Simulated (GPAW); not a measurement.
# TaRu (P4/mmm) in GPAW: further runs

Aim: see how the results for TaRu move with the level of theory and the settings. Levels: PBEsol, LDA. Tasks: single point, equation of state.

Program: GPAW 26.7.0. These are calculated values, not measurements. Logs are shortened: lines on timing, memory, paths and dates and some standing lists are left out, and cuts for length are marked. The log counts tension as positive stress, the text compression.

## 1. The structure

The structure is tetragonal, space group P4/mmm (No. 123). Conventional cell: a = 3.053 Å, b = 3.053 Å, c = 3.389 Å, α = 90.00°, β = 90.00°, γ = 90.00°. Around Ta (site symmetry 4/mmm) lie 8 Ru at 2.74 Å and 4 Ta at 3.05 Å. Around Ru (site symmetry 4/mmm) lie 8 Ta at 2.74 Å and 4 Ru at 3.05 Å.

## 2. Single point, PBEsol, 15.79 Å³/atom

File run.py:

```python
from ase import Atoms
from ase.dft.bandgap import bandgap
from ase.io import write
from ase.units import GPa
from gpaw import GPAW, PW, setup_paths

setup_paths.insert(0, '.')

atoms = Atoms(['Ta', 'Ru'],
              cell=[[2.93088, 0.0, 0.0],
                    [0.0, 2.93088, 0.0],
                    [0.0, 0.0, 3.6773003472]],
              scaled_positions=[[0.5, 0.5, 0.5],
                                [0.0, 0.0, 0.0]],
              pbc=True)

calc = GPAW(mode=PW(600),
            xc='PBEsol',
            kpts={'size': (9, 9, 8), 'gamma': True},
            occupations={'name': 'fermi-dirac', 'width': 0.05},
            nbands=28,
            convergence={'density': 1e-05, 'energy': 1e-05},
            maxiter=150,
            txt='gpaw.txt')
atoms.calc = calc
energy = atoms.get_potential_energy()
forces = atoms.get_forces()
stress = atoms.get_stress()
calc.write('gs.gpw')
write('result.traj', atoms)
print(f'Energy: {energy:.6f} eV')
print('Forces (eV/A):')
print(forces.round(4))
print('Stress (GPa):', (stress / GPa).round(3))
print('Fermi level:', round(calc.get_fermi_level(), 4), 'eV')
print(f'Gap: {bandgap(calc)[0]:.4f} eV, direct: {bandgap(calc, direct=True)[0]:.4f} eV')
```

Potentials or basis: PAW data sets generated in the run's folder for this functional, pw.

Started as:

```sh
gpaw-setup -f PBEsol Ru Ta
OMP_NUM_THREADS=1 python run.py
```

gpaw.txt:

```text
__  _  _
 | _ |_)|_||  |
 |__||  | ||/\| - 26.7.0

Input parameters:
  mode=PW(ecut=600.0),
  convergence={'density': 1e-05, 'energy': 1e-05},
  kpts=MonkhorstPack(size=(9, 9, 8), gamma=True),
  maxiter=150,
  nbands=28,
  occupations=Occupations(name='fermi-dirac', width=0.05),
  xc=XC(name='PBEsol')

Diagonalizing LCAO Hamiltonian
Converting LCAO to pw mode
   .------.
  /|      |
 * |      |
 | |  Ta  |
 | |      |
 | .------.
 |/      /
 Ru-----*

Atoms  # Å, Bohr magnetons
|   | symbol |        x |        y |        z |    initial magnetic moments |
|---|--------|----------|----------|----------|-----------------------------|
| 0 |     Ta | 1.465440 | 1.465440 | 1.838650 | ( 0.0000,  0.0000,  0.0000) |
| 1 |     Ru | 0.000000 | 0.000000 | 0.000000 | ( 0.0000,  0.0000,  0.0000) |

Unit cell  # Å
| periodic |        x |        y |        z |  lengths |    angles |
|----------|----------|----------|----------|----------|-----------|
|      yes | 2.930880 | 0.000000 | 0.000000 | 2.930880 | 90.000000 |
|      yes | 0.000000 | 2.930880 | 0.000000 | 2.930880 | 90.000000 |
|      yes | 0.000000 | 0.000000 | 3.677300 | 3.677300 | 90.000000 |

Number of symmetries: 16
Symmetry operations  # r_c * U_cc + t_c -> r_c
|    | kind |            matrix            |
|----|------|------------------------------|
|  0 |  E   |  1, 0, 0,  0, 1, 0,  0, 0, 1 |
|  1 |  σ   |  1, 0, 0,  0, 1, 0,  0, 0,-1 |
|  2 |  σ   |  1, 0, 0,  0,-1, 0,  0, 0, 1 |
|  3 |  C2  |  1, 0, 0,  0,-1, 0,  0, 0,-1 |
|  4 |  σ   |  0, 1, 0,  1, 0, 0,  0, 0, 1 |
|  5 |  C2  |  0, 1, 0,  1, 0, 0,  0, 0,-1 |
|  6 |  C4  |  0, 1, 0, -1, 0, 0,  0, 0, 1 |
|  7 |  S4  |  0, 1, 0, -1, 0, 0,  0, 0,-1 |
|  8 |  C4  |  0,-1, 0,  1, 0, 0,  0, 0, 1 |
|  9 |  S4  |  0,-1, 0,  1, 0, 0,  0, 0,-1 |
| 10 |  σ   |  0,-1, 0, -1, 0, 0,  0, 0, 1 |
| 11 |  C2  |  0,-1, 0, -1, 0, 0,  0, 0,-1 |
| 12 |  σ   | -1, 0, 0,  0, 1, 0,  0, 0, 1 |
| 13 |  C2  | -1, 0, 0,  0, 1, 0,  0, 0,-1 |
| 14 |  C2  | -1, 0, 0,  0,-1, 0,  0, 0, 1 |
| 15 |  i   | -1, 0, 0,  0,-1, 0,  0, 0,-1 |

BZ-sampling:
  Number of BZ points: 648
  Number of IBZ points: 75

  Monkhorst-Pack size: [9, 9, 8]
  Monkhorst-Pack shift: [0.0, 0.0, 0.0625]

K-points  # in reciprocal-cell coordinates
|     |                                coordinates |     weight |
|-----|--------------------------------------------|------------|
|   0 | (  0.00000000,   0.00000000,   0.00000000) | 0.00154321 |
|   1 | (  0.00000000,   0.00000000,   0.12500000) | 0.00308642 |
|   2 | (  0.00000000,   0.00000000,   0.25000000) | 0.00308642 |
|   3 | (  0.00000000,   0.00000000,   0.37500000) | 0.00308642 |
|   4 | (  0.00000000,   0.00000000,   0.50000000) | 0.00154321 |
|   5 | (  0.11111111,   0.00000000,   0.00000000) | 0.00617284 |
|   6 | (  0.11111111,   0.00000000,   0.12500000) | 0.01234568 |
|   7 | (  0.11111111,   0.00000000,   0.25000000) | 0.01234568 |
|   8 | (  0.11111111,   0.00000000,   0.37500000) | 0.01234568 |
|   9 | (  0.11111111,   0.00000000,   0.50000000) | 0.00617284 |
| ... |                                            |            |
|  74 | (  0.44444444,   0.44444444,   0.50000000) | 0.00617284 |

Plane wave coefficients: 1072
Cutoff: 600.0 eV

Spin-components: 1 (collinear spins)
Bands:           28
Projectors:      12
Spin-degeneracy: 2
Datatype:        complex128

Parallelization:
  kpt:    1
  domain: 1
  band:   1

Density:
  Valence electrons: 29.0
  Components: 1
  Grid points: [18 18 21]
  Charge: 0.0  # |e|

Potential:
  Grid points: [18 18 21]

species:
  Ta:
    name:    Tantalum
    Z:       73.0
    valence: 13
    core:    60
    charge:  0.0  # [|e|]
    compensation charges:
      type: gauss
      rc: 0.42  # [Å]
      lmax: 2
    cutoffs:
      filter: 2.36  # [Å]
      core: 3.45  # [Å]
    projectors
    | kind |    occ | energy [eV] | rcut [Å] |
    |------|--------|-------------|----------|
    |   5s |  2.000 |     -72.818 |    1.365 |
    |   6s |  2.000 |      -5.457 |    1.365 |
    |   5p |  6.000 |     -39.444 |    1.349 |
    |   6p |  0.000 |      -1.369 |    1.349 |
    |   5d |  3.000 |      -3.632 |    1.307 |
    |    d |        |      23.579 |    1.307 |

    Using partial waves for Ta as LCAO basis

  Ru:
    name:    Ruthenium
    Z:       44.0
    valence: 16
    core:    28
    charge:  0.0  # [|e|]
    compensation charges:
      type: gauss
      rc: 0.39  # [Å]
      lmax: 2
    cutoffs:
      filter: 2.16  # [Å]
      core: 1.30  # [Å]
    projectors
    | kind |    occ | energy [eV] | rcut [Å] |
    |------|--------|-------------|----------|
    |   4s |  2.000 |     -76.260 |    1.281 |
    |   5s |  1.000 |      -4.265 |    1.281 |
    |   4p |  6.000 |     -46.387 |    1.286 |
    |   5p |  0.000 |      -0.866 |    1.286 |
    |   4d |  7.000 |      -5.218 |    1.254 |
    |    d |        |      21.994 |    1.254 |

    Using partial waves for Ru as LCAO basis

Reference energy: -547228.179055  # eV

eigensolver:
  PPCG
  Converge bands: occupied
  niter=2

density mixing:
  MSR1-Mixer
  Pratt-step length: 0.05
  Maximum mixing coefficient: 0.75
  Old densities: 10
  SVD Regularization: 0.005
  Good broyden scale: 1.0
  Trust region scale: 1.0
  Backstep threshold: 4.0
  History deletion threshold: 6.0
  Fourier metric: weight=20.0, sigma=0.015

occupation numbers:
  Fermi-Dirac:
    width: 0.0500  # eV

poisson solver:
  ecut: 4800.0  # eV

xc functional:
  name: PBEsol with 2 nearest neighbor stencil

convergence criteria:
- Maximum integral of absolute [dens]ity change: 1e-05 electrons / valence electron
- Maximum [total energy] change in last 3 cyles: 1e-05 eV / valence electron
- Maximum integral of absolute [eigenst]ate change: 4e-08 eV^2 / valence electron
maximum number of iterations: 150

SCF iterations
|iter     | |      energy | eigst |  dens |
|---------|-|-------------|-------|-------|
|iter:   1| |  -22.716367 | +0.12 |       |
|iter:   2| |  -22.242451 | -2.64 | -1.08 |
|iter:   3| |  -21.595351 | -2.18 | -1.16 |
|iter:   4| |  -21.409226 | -2.27 | -1.44 |
|iter:   5| |  -21.409133 | -4.08 | -2.11 |
|iter:   6| |  -21.409885 | -4.35 | -2.37 |
|iter:   7| |  -21.409941 | -5.83 | -3.21 |
|iter:   8| |  -21.409940c| -7.19 | -3.84 |
|iter:   9| |  -21.409940c| -8.18c| -4.38 |
|iter:  10| |  -21.409940c| -8.40c| -5.04c|

Converged in 10 steps
Energy contributions relative to reference atoms: (reference = -547228.179055)

Energy contributions:
  Kinetic:           1.135014
  Coulomb:          -6.067716
  Zero:             -0.400250
  External:          0.000000
  Xc:              -16.065150
  Entropy:          -0.023674
  Spinorbit:         0.000000
  ----------------------------
  Free energy:     -21.421777
  Extrapolated:    -21.409940

dipole moment: (-10.267509, -10.267509, -12.882381)  # |e|*Ang

Fermi level: 12.575
Eigenvalues  # (at kpt = [0.000, 0.000, 0.000])
| band index |      eig [eV] | occ [0-2] |
|------------|---------------|-----------|
|          0 |       -59.738 |     2.000 |
|        ... |               |           |
|          7 |       -21.581 |     2.000 |
|          8 |         4.399 |     2.000 |
|          9 |         7.154 |     2.000 |
|         10 |         7.666 |     2.000 |
|         11 |        10.779 |     2.000 |
|         12 |        10.779 |     2.000 |
[... 8 lines left out ...]
|         21 |        23.636 |     0.000 |
|         22 |        26.632 |     0.000 |
|        ... |               |           |
|         27 |        34.903 |     0.000 |

No gap
No difference between direct/indirect transitions

Forces  # eV/Ang
|        x |       y |       z |
|----------|---------|---------|
| -0.00000 | 0.00000 | 0.00000 |  # Ta   0
|  0.00000 | 0.00000 | 0.00000 |  # Ru   1

Stress tensor  # eV/Ang^3
|         x |         y |        z |
|-----------|-----------|----------|
| -0.002532 |  0.000000 | 0.000000 |
|  0.000000 | -0.002532 | 0.000000 |
|  0.000000 |  0.000000 | 0.091501 |

# Writing to gs.gpw (mode='')
```

stdout:

```text
Energy: -21.409940 eV
Forces (eV/A):
[[-0.  0.  0.]
 [ 0.  0.  0.]]
Stress (GPa): [-0.406 -0.406 14.66   0.     0.     0.   ]
Fermi level: 12.5752 eV
Gap: 0.0000 eV, direct: 0.0000 eV
```

Wall time 26 s (1 thread of Intel Xeon 6975P-C (Granite Rapids), shared host); peak memory 0.19 GiB.

Results:

- Free energy: -21.4218 eV
- Pressure: -4.6 GPa
- Band gap on the k mesh: none (metal or under the smearing width)

Caveat: the density grid can change from cell to cell, which puts small steps into energies and stress.

## 3. Single point, PBEsol, 15.79 Å³/atom

run.py: that of step 2 with these lines changed.

```diff
@@ -9,5 +9,5 @@
 atoms = Atoms(['Ta', 'Ru'],
-              cell=[[2.93088, 0.0, 0.0],
-                    [0.0, 2.93088, 0.0],
-                    [0.0, 0.0, 3.6773003472]],
+              cell=[[2.99194, 0.0, 0.0],
+                    [0.0, 2.99194, 0.0],
+                    [0.0, 0.0, 3.5287380258]],
               scaled_positions=[[0.5, 0.5, 0.5],
```

Potentials or basis: PAW data sets generated in the run's folder for this functional, pw.

Started as:

```sh
gpaw-setup -f PBEsol Ru Ta
OMP_NUM_THREADS=1 python run.py
```

Wall time 23 s (1 thread of Intel Xeon 6975P-C (Granite Rapids), shared host); peak memory 0.19 GiB.

It converged, with:

```
Free energy            : -21.5247 eV
Pressure               : -4.6 GPa
Band gap on the k mesh : none (metal or under the smearing width)
```

Caveat: the density grid can change from cell to cell, which puts small steps into energies and stress.

## 4. Equation of state, LDA

File run.py:

```python
from ase import Atoms
from ase.eos import EquationOfState
from ase.io import Trajectory
from ase.units import GPa
from gpaw import GPAW, PW

atoms = Atoms(['Ta', 'Ru'],
              cell=[[3.053, 0.0, 0.0],
                    [0.0, 3.053, 0.0],
                    [0.0, 0.0, 3.389]],
              scaled_positions=[[0.5, 0.5, 0.5],
                                [0.0, 0.0, 0.0]],
              pbc=True)

traj = Trajectory('eos.traj', 'w')
volumes, energies = [], []
for x in [0.94, 0.96, 0.98, 1.0, 1.02, 1.04, 1.06]:
    a = atoms.copy()
    a.set_cell(atoms.cell * x**(1 / 3), scale_atoms=True)
    calc = GPAW(mode=PW(600),
                xc='LDA',
                kpts={'size': (7, 7, 6), 'gamma': True},
                occupations={'name': 'fermi-dirac', 'width': 0.05},
                nbands=28,
                convergence={'density': 1e-05, 'energy': 1e-05},
                maxiter=150,
                txt=f'eos-{x:.2f}.txt')
    a.calc = calc
    energies.append(a.get_potential_energy(force_consistent=True))
    volumes.append(a.get_volume())
    p = -a.get_stress()[:3].mean() / GPa
    calc.write(f'eos-{x:.2f}.gpw')
    traj.write(a)
    print(f'{x:.2f} {volumes[-1]:10.4f} A^3 {energies[-1]:14.6f} eV {p:9.3f} GPa', flush=True)

v0, e0, B = EquationOfState(volumes, energies, eos='birchmurnaghan').fit()
print(f'V0 = {v0:.4f} A^3, E0 = {e0:.6f} eV, B0 = {B / GPa:.2f} GPa')
```

Potentials or basis: the program's PAW data sets (release 1.2.1) made for this functional, pw.

Started as:

```sh
OMP_NUM_THREADS=1 python run.py
```

It took 2 min on 1 thread of Arm Neoverse V2, shared host; peak memory 0.27 GiB.

The run converged. Its results:

- Equilibrium volume: 15.12 Å³/atom
- Bulk modulus at fixed shape and positions: 288 GPa
- Pressure derivative of the bulk modulus: 4.4

Energy against volume, from the lowest point:
```
volume (Å³/atom)  energy (meV/atom)
          14.846               4.48
          15.162               0.00
          15.478               7.21
          15.794              24.87
          16.110              51.88
          16.426              87.21
          16.742             129.96
```

Caveat: the cell was scaled at fixed shape and fractional positions, which overstates the stiffness of a crystal with free parameters, most of all of layers and chains.
